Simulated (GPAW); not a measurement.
# MgSe (F-43m) in GPAW: single point with PBE

Aim: the single point of MgSe with PBE.

Program: GPAW 26.7.0. These are calculated values, not measurements. Logs are shortened: lines on timing, memory, paths and dates and some standing lists are left out, and cuts for length are marked. The log counts tension as positive stress, the text compression.

### 1 Starting point

It takes space group F-43m (No. 216, cubic). Conventional cell: a = 5.938 Å, b = 5.938 Å, c = 5.938 Å, α = 90.00°, β = 90.00°, γ = 90.00°. Se (site symmetry -43m) is surrounded by 4 Mg at 2.57 Å. Mg (site symmetry -43m) is surrounded by 4 Se at 2.57 Å.

The cell comes from a database or a generator and needn't be the stable form of this composition.

### 2 Single point, PBE

run.py

```python
from ase import Atoms
from ase.dft.bandgap import bandgap
from ase.io import write
from ase.units import GPa
from gpaw import GPAW, PW

atoms = Atoms(['Se', 'Mg'],
              cell=[[0.0, 2.9689276942, 2.9689276942],
                    [2.9689276942, 0.0, 2.9689276942],
                    [2.9689276942, 2.9689276942, 0.0]],
              scaled_positions=[[0.75, 0.75, 0.75],
                                [0.0, 0.0, 0.0]],
              pbc=True)

calc = GPAW(mode=PW(600),
            xc='PBE',
            kpts={'size': (6, 6, 6), 'gamma': True},
            occupations={'name': 'fermi-dirac', 'width': 0.05},
            nbands=16,
            maxiter=120,
            txt='gpaw.txt')
atoms.calc = calc
energy = atoms.get_potential_energy()
forces = atoms.get_forces()
stress = atoms.get_stress()
calc.write('gs.gpw')
write('result.traj', atoms)
print(f'Energy: {energy:.6f} eV')
print('Forces (eV/A):')
print(forces.round(4))
print('Stress (GPa):', (stress / GPa).round(3))
print('Fermi level:', round(calc.get_fermi_level(), 4), 'eV')
print(f'Gap: {bandgap(calc)[0]:.4f} eV, direct: {bandgap(calc, direct=True)[0]:.4f} eV')
```

Potentials or basis: GPAW PAW data sets (gpaw-data 1.2.1), pw.

Run with:

```sh
$ OMP_NUM_THREADS=1 python run.py
```

gpaw.txt:

```text
__  _  _
 | _ |_)|_||  |
 |__||  | ||/\| - 26.7.0

Input parameters:
  mode=PW(ecut=600.0),
  kpts=MonkhorstPack(size=(6, 6, 6), gamma=True),
  maxiter=120,
  nbands=16,
  occupations=Occupations(name='fermi-dirac', width=0.05),
  xc=XC(name='PBE')

Diagonalizing LCAO Hamiltonian
Converting LCAO to pw mode

                     Se

       Mg

Atoms  # Å, Bohr magnetons
|   | symbol |        x |        y |        z |    initial magnetic moments |
|---|--------|----------|----------|----------|-----------------------------|
| 0 |     Se | 4.453392 | 4.453392 | 4.453392 | ( 0.0000,  0.0000,  0.0000) |
| 1 |     Mg | 0.000000 | 0.000000 | 0.000000 | ( 0.0000,  0.0000,  0.0000) |

Unit cell  # Å
| periodic |        x |        y |        z |  lengths |    angles |
|----------|----------|----------|----------|----------|-----------|
|      yes | 0.000000 | 2.968928 | 2.968928 | 4.198698 | 60.000000 |
|      yes | 2.968928 | 0.000000 | 2.968928 | 4.198698 | 60.000000 |
|      yes | 2.968928 | 2.968928 | 0.000000 | 4.198698 | 60.000000 |

Number of symmetries: 24
Symmetry operations  # r_c * U_cc + t_c -> r_c
|    | kind |            matrix            |
|----|------|------------------------------|
|  0 |  E   |  1, 0, 0,  0, 1, 0,  0, 0, 1 |
|  1 |  σ   |  1, 0, 0,  0, 0, 1,  0, 1, 0 |
|  2 |  σ   |  1, 0,-1,  0, 1,-1,  0, 0,-1 |
|  3 |  C3  |  1, 0,-1,  0, 0,-1,  0, 1,-1 |
|  4 |  C3  |  1,-1, 0,  0,-1, 1,  0,-1, 0 |
|  5 |  σ   |  1,-1, 0,  0,-1, 0,  0,-1, 1 |
|  6 |  σ   |  0, 1, 0,  1, 0, 0,  0, 0, 1 |
|  7 |  C3  |  0, 1, 0,  0, 0, 1,  1, 0, 0 |
|  8 |  C2  |  0, 1,-1,  1, 0,-1,  0, 0,-1 |
|  9 |  S4  |  0, 1,-1,  0, 0,-1,  1, 0,-1 |
| 10 |  C3  |  0, 0, 1,  1, 0, 0,  0, 1, 0 |
| 11 |  σ   |  0, 0, 1,  0, 1, 0,  1, 0, 0 |
| 12 |  S4  |  0, 0,-1,  1, 0,-1,  0, 1,-1 |
| 13 |  C3  |  0, 0,-1,  0, 1,-1,  1, 0,-1 |
| 14 |  S4  |  0,-1, 1,  1,-1, 0,  0,-1, 0 |
| 15 |  C2  |  0,-1, 1,  0,-1, 0,  1,-1, 0 |
| 16 |  C3  |  0,-1, 0,  1,-1, 0,  0,-1, 1 |
| 17 |  S4  |  0,-1, 0,  0,-1, 1,  1,-1, 0 |
| 18 |  S4  | -1, 1, 0, -1, 0, 1, -1, 0, 0 |
| 19 |  C3  | -1, 1, 0, -1, 0, 0, -1, 0, 1 |
| 20 |  C3  | -1, 0, 1, -1, 1, 0, -1, 0, 0 |
| 21 |  S4  | -1, 0, 1, -1, 0, 0, -1, 1, 0 |
| 22 |  σ   | -1, 0, 0, -1, 1, 0, -1, 0, 1 |
| 23 |  C2  | -1, 0, 0, -1, 0, 1, -1, 1, 0 |

BZ-sampling:
  Number of BZ points: 216
  Number of IBZ points: 16

  Monkhorst-Pack size: [6, 6, 6]
  Monkhorst-Pack shift: [0.08333333333333333, 0.08333333333333333, 0.08333333333333333]

K-points  # in reciprocal-cell coordinates
|     |                                coordinates |     weight |
|-----|--------------------------------------------|------------|
|   0 | (  0.00000000,   0.00000000,   0.00000000) | 0.00462963 |
|   1 | (  0.16666667,   0.16666667,   0.00000000) | 0.02777778 |
|   2 | (  0.16666667,   0.16666667,   0.16666667) | 0.03703704 |
|   3 | (  0.33333333,   0.16666667,   0.16666667) | 0.05555556 |
|   4 | (  0.33333333,   0.33333333,  -0.33333333) | 0.05555556 |
|   5 | (  0.33333333,   0.33333333,   0.00000000) | 0.02777778 |
|   6 | (  0.33333333,   0.33333333,   0.16666667) | 0.11111111 |
|   7 | (  0.33333333,   0.33333333,   0.33333333) | 0.03703704 |
|   8 | (  0.50000000,   0.33333333,  -0.33333333) | 0.11111111 |
|   9 | (  0.50000000,   0.33333333,  -0.16666667) | 0.05555556 |
| ... |                                            |            |
|  15 | (  0.50000000,   0.50000000,   0.50000000) | 0.01851852 |

Plane wave coefficients: 1807
Cutoff: 600.0 eV

Spin-components: 1 (collinear spins)
Bands:           16
Projectors:      10
Spin-degeneracy: 2
Datatype:        complex128

Parallelization:
  kpt:    1
  domain: 1
  band:   1

Density:
  Valence electrons: 16.0
  Components: 1
  Grid points: [24 24 24]
  Charge: 0.0  # |e|

Potential:
  Grid points: [24 24 24]

species:
  Se:
    name:    Selenium
    Z:       34.0
    valence: 6
    core:    28
    charge:  0.0  # [|e|]
    compensation charges:
      type: gauss
      rc: 0.27  # [Å]
      lmax: 2
    cutoffs:
      filter: 1.77  # [Å]
      core: 2.67  # [Å]
    projectors
    | kind |    occ | energy [eV] | rcut [Å] |
    |------|--------|-------------|----------|
    |   4s |  2.000 |     -17.277 |    0.847 |
    |   4p |  4.000 |      -6.512 |    1.005 |
    |    s |        |       9.935 |    0.847 |
    |    p |        |      20.699 |    1.005 |
    |    d |        |       0.000 |    0.847 |

    Using partial waves for Se as LCAO basis

  Mg:
    name:    Magnesium
    Z:       12.0
    valence: 10
    core:    2
    charge:  0.0  # [|e|]
    compensation charges:
      type: gauss
      rc: 0.33  # [Å]
      lmax: 2
    cutoffs:
      filter: 1.86  # [Å]
      core: 0.54  # [Å]
    projectors
    | kind |    occ | energy [eV] | rcut [Å] |
    |------|--------|-------------|----------|
    |   2s |  2.000 |     -79.840 |    1.090 |
    |   3s |  2.000 |      -4.705 |    1.090 |
    |   2p |  6.000 |     -46.613 |    1.085 |
    |   3p |  0.000 |      -1.330 |    1.085 |
    |    d |        |       0.000 |    1.037 |

    Using partial waves for Mg as LCAO basis

Reference energy: -71553.177019  # eV

eigensolver:
  PPCG
  Converge bands: occupied
  niter=2

density mixing:
  MSR1-Mixer
  Pratt-step length: 0.05
  Maximum mixing coefficient: 0.75
  Old densities: 10
  SVD Regularization: 0.005
  Good broyden scale: 1.0
  Trust region scale: 1.0
  Backstep threshold: 4.0
  History deletion threshold: 6.0
  Fourier metric: weight=20.0, sigma=0.015

occupation numbers:
  Fermi-Dirac:
    width: 0.0500  # eV

poisson solver:
  ecut: 4800.0  # eV

xc functional:
  name: PBE with 2 nearest neighbor stencil

convergence criteria:
- Maximum [total energy] change in last 3 cyles: 0.0005 eV / valence electron
- Maximum integral of absolute [dens]ity change: 0.0001 electrons / valence electron
- Maximum integral of absolute [eigenst]ate change: 4e-08 eV^2 / valence electron
maximum number of iterations: 120

SCF iterations
|iter     | |      energy | eigst |  dens |
|---------|-|-------------|-------|-------|
|iter:   1| |   -7.869944 | -0.02 |       |
|iter:   2| |   -7.816045 | -1.86 | -1.11 |
|iter:   3| |   -7.609187 | -1.61 | -1.15 |
|iter:   4| |   -7.616013 | -3.32 | -1.77 |
|iter:   5| |   -7.617553 | -3.72 | -2.20 |
|iter:   6| |   -7.617574c| -5.51 | -3.28 |
|iter:   7| |   -7.617578c| -6.49 | -3.69 |
|iter:   8| |   -7.617578c| -7.85c| -4.90c|

Converged in 8 steps
Energy contributions relative to reference atoms: (reference = -71553.177019)

Energy contributions:
  Kinetic:          10.344589
  Coulomb:          -9.221788
  Zero:             -0.045953
  External:          0.000000
  Xc:               -8.694426
  Entropy:          -0.000000
  Spinorbit:         0.000000
  ----------------------------
  Free energy:      -7.617578
  Extrapolated:     -7.617578

dipole moment: (-5.343618, -5.343618, -5.343618)  # |e|*Ang

Fermi level: 3.028
Eigenvalues  # (at kpt = [0.000, 0.000, 0.000])
| band index |      eig [eV] | occ [0-2] |
|------------|---------------|-----------|
|          0 |       -72.443 |     2.000 |
|          1 |       -39.221 |     2.000 |
|          2 |       -39.221 |     2.000 |
|          3 |       -39.221 |     2.000 |
|          4 |        -9.568 |     2.000 |
|          5 |         2.037 |     2.000 |
[... 8 lines left out ...]
|         14 |        13.791 |     0.000 |
|         15 |        14.613 |     0.000 |

Gap: 2.676 eV
Transition (v -> c):
  (s=0, k=0, n=7, [0.00, 0.00, 0.00]) -> (s=0, k=0, n=8, [0.00, 0.00, 0.00])
No difference between direct/indirect transitions

Forces  # eV/Ang
|        x |        y |        z |
|----------|----------|----------|
| -0.00000 | -0.00000 | -0.00000 |  # Se   0
|  0.00000 |  0.00000 |  0.00000 |  # Mg   1

Stress tensor  # eV/Ang^3
|         x |         y |         z |
|-----------|-----------|-----------|
| -0.008424 | -0.000000 | -0.000000 |
| -0.000000 | -0.008424 | -0.000000 |
| -0.000000 | -0.000000 | -0.008424 |

# Writing to gs.gpw (mode='')
```

Wall time 7.3 s (1 thread of Intel Xeon Platinum 8488C (Sapphire Rapids), shared host); peak memory 0.15 GiB.

What came out:

```
Free energy            : -7.6176 eV
Pressure               : 1.3 GPa
Band gap on the k mesh : 2.68 eV, direct
```

Caveat: the cutoff is short for stress and forces, so pressures can be off by a GPa or more.
